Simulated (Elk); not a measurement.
The system is CdTe.

```
CELL_PARAMETERS angstrom
4.63327 0.00000 0.00000
-2.31663 4.01253 0.00000
0.00000 0.00000 7.60243
ATOMIC_POSITIONS crystal
Te 0.66667 0.33333 0.87464
Te 0.33333 0.66667 0.37464
Cd 0.66667 0.33333 0.50036
Cd 0.33333 0.66667 0.00036
```

Measurements of this composition are mostly on another form, of space group No. 216.

Base run:

* Program: Elk 11.2.3 (patched build)
* Functional: LDA
* Potentials or basis: APW+lo
* rgkmax: 8
* k mesh: 7 × 7 × 4
* Occupations: fermi-dirac, width 0.05 eV
* Spin: no spin polarisation

Its results: band gap on the k mesh 0.43 eV, direct.

**Question.** The run is repeated on the same cell with these changes: functional from LDA to TB-mBJ. What comes out?

**Answer.** Band gap on the k mesh 1.83 eV, direct.

Caveats: spin-orbit coupling is left out, which moves the levels of the heavy elements; some core charge leaks from the spheres; this is a model potential without an energy functional, so only levels have meaning (some runs).

Wall time of the runs with 4 atoms in the input: LDA band structure, 52 s; TB-mBJ band structure, 5.7 min. They ran on 8 threads of Arm Neoverse V1. Launch command: `OMP_NUM_THREADS=8 elk`. Each time covers all that its run computed. The hosts were shared, so the times are rough.
